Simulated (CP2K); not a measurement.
Input of a CP2K 2026.2 run:

The input ysb_scf.inp:

```
&GLOBAL
  PROJECT ysb_scf
  RUN_TYPE ENERGY_FORCE
  PRINT_LEVEL LOW
&END GLOBAL
&FORCE_EVAL
  METHOD QS
  STRESS_TENSOR ANALYTICAL
  &DFT
    BASIS_SET_FILE_NAME BASIS_MOLOPT_UZH
    POTENTIAL_FILE_NAME POTENTIAL_UZH
    &MGRID
      CUTOFF 450
      REL_CUTOFF 60
      NGRIDS 5
    &END MGRID
    &QS
      METHOD GPW
      EPS_DEFAULT 1.0E-10
    &END QS
    &KPOINTS
      SCHEME MONKHORST-PACK 8 8 8
      GAMMA_CENTERED T
      SYMMETRY T
      SYMMETRY_BACKEND SPGLIB
    &END KPOINTS
    &SCF
      SCF_GUESS ATOMIC
      EPS_SCF 1.0E-6
      MAX_SCF 100
      ADDED_MOS 13
      CHOLESKY OFF
      EPS_EIGVAL 1.0E-7
      &DIAGONALIZATION ON
        ALGORITHM STANDARD
      &END DIAGONALIZATION
      &MIXING ON
        METHOD BROYDEN_MIXING
        ALPHA 0.4
        BETA 1.5
        NBUFFER 8
      &END MIXING
      &SMEAR ON
        METHOD FERMI_DIRAC
        ELECTRONIC_TEMPERATURE 580.23
      &END SMEAR
    &END SCF
    &XC
      &XC_FUNCTIONAL
        &GGA_X_PBE_SOL
        &END GGA_X_PBE_SOL
        &GGA_C_PBE_SOL
        &END GGA_C_PBE_SOL
      &END XC_FUNCTIONAL
    &END XC
    &PRINT
      &KPOINTS ON
      &END KPOINTS
      &MULLIKEN ON
      &END MULLIKEN
      &MO ON
        ENERGIES T
        OCCUPATION_NUMBERS T
        &EACH
          QS_SCF 0
        &END EACH
        ADD_LAST NUMERIC
      &END MO
      &LOWDIN ON
      &END LOWDIN
      &HIRSHFELD ON
        SHAPE_FUNCTION DENSITY
      &END HIRSHFELD
    &END PRINT
  &END DFT
  &SUBSYS
    &CELL
      A 4.3769909755 0.0000000000 0.0000000000
      B 2.1884954878 3.7905853770 0.0000000000
      C 2.1884954878 1.2635284590 3.5737981663
      PERIODIC XYZ
    &END CELL
    &COORD
      Sb  0.0000000000 0.0000000000 0.0000000000
      Y   4.3769909756 2.5270569180 1.7868990832
    &END COORD
    &KIND Sb
      BASIS_SET TZVP-MOLOPT-PBE-GTH-q5
      POTENTIAL GTH-PBE-q5
    &END KIND
    &KIND Y
      BASIS_SET TZVP-MOLOPT-PBE-GTH-q11
      POTENTIAL GTH-PBE-q11
    &END KIND
    &PRINT
      &ATOMIC_COORDINATES ON
      &END ATOMIC_COORDINATES
      &CELL ON
      &END CELL
    &END PRINT
  &END SUBSYS
  &PRINT
    &FORCES ON
    &END FORCES
    &STRESS_TENSOR ON
    &END STRESS_TENSOR
  &END PRINT
&END FORCE_EVAL
```

Potentials or basis: POTENTIAL_UZH Sb GTH-PBE-q5, Y GTH-PBE-q11; TZVP-MOLOPT-PBE-GTH basis.

Run with:

```console
$ OMP_NUM_THREADS=1 cp2k.psmp -i ysb_scf.inp -o ysb_scf.out
```

What does it give for the Mulliken charges?

Sb -0.86; Y +0.86 e.

What does it give for the band gap on the k mesh?

None (metal or under the smearing width).

Caveat: the basis of atomic orbitals isn't converged, which shifts pressures, moduli and gaps. Spin-orbit coupling is left out, which matters for the levels of Sb.

Time and hardware: the PBEsol single point behind this (2 atoms in its input) took 52 s of wall time on one thread of Arm Neoverse V2. The host was shared with other jobs, which can slow a run.
